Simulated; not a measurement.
## YSb: enthalpy against pressure

YSb, Fm-3m, a = 6.204 Å. The structure is a COD entry; whether it is the stable form wasn't checked. The program: PBE, PAW, 420 eV, Γ-centred 12×12×12 mesh on 2 atoms, Gaussian smearing 0.10 eV; no spin polarisation. Cell and atoms are relaxed at each pressure, and no other structure is tried, so the rows at high pressure may lie past a change of phase. y is the enthalpy over the state at zero pressure; there V0 = 29.853 Å³/atom. The pressures are the targets, met within 0.03 GPa.

```
P (GPa) y (eV/atom)
   -3.0      -0.5741
    0.0       0.0000
    3.0       0.5461
    8.0       1.4084
   15.0            ?
   30.0       4.7539
   60.0       8.6505
```

Task: Fit y = c1 P + c2 P² + c3 P³ to the other rows, say what c1 and c2 mean, and predict the missing value.

Result: Least squares on the rows shown. y = 0.18515 P − 0.0010981 P² + 6.9207×10⁻⁶ P³. Since dH/dP = V, c1 is V0: 0.18515 eV/GPa × 160.2 = 29.661 Å³ against 29.853; c2 = −V0/(2B0) gives B0 = 84 GPa, where a Birch–Murnaghan fit to the volumes of the same runs (not shown) gives 60 GPa: a cubic over this range folds the higher terms into c2. Above P = −c2/(3 c3) = 53 GPa the cubic's slope, the volume, would rise with pressure, so the form fails there. At P = 15.0 the fit asked for gives 2.5535 eV/atom. The run gave 2.5393 eV/atom, so the fit is 0.0142 eV/atom too high, 0.15 % of the span of the series, against an rms of 0.0047 eV/atom on the fitted rows. With a term in P⁴ added, a fit to the same known rows predicts 2.5337 eV/atom, so most of the miss is curvature that the known rows already hold.

The mesh isn't the same in all rows (12×12×12, 14×14×14).

Time and hardware: 7 of the runs behind this (inputs of 2 atoms) needed 12 to 22 s of wall time each (median 13 s), on 1 to 2 threads of Intel Xeon Platinum 8259CL (Skylake/Cascade Lake), where recorded. Among them: PBE cell relaxation, 12 s on 2 threads. Some hosts were shared, and the program was a development build.
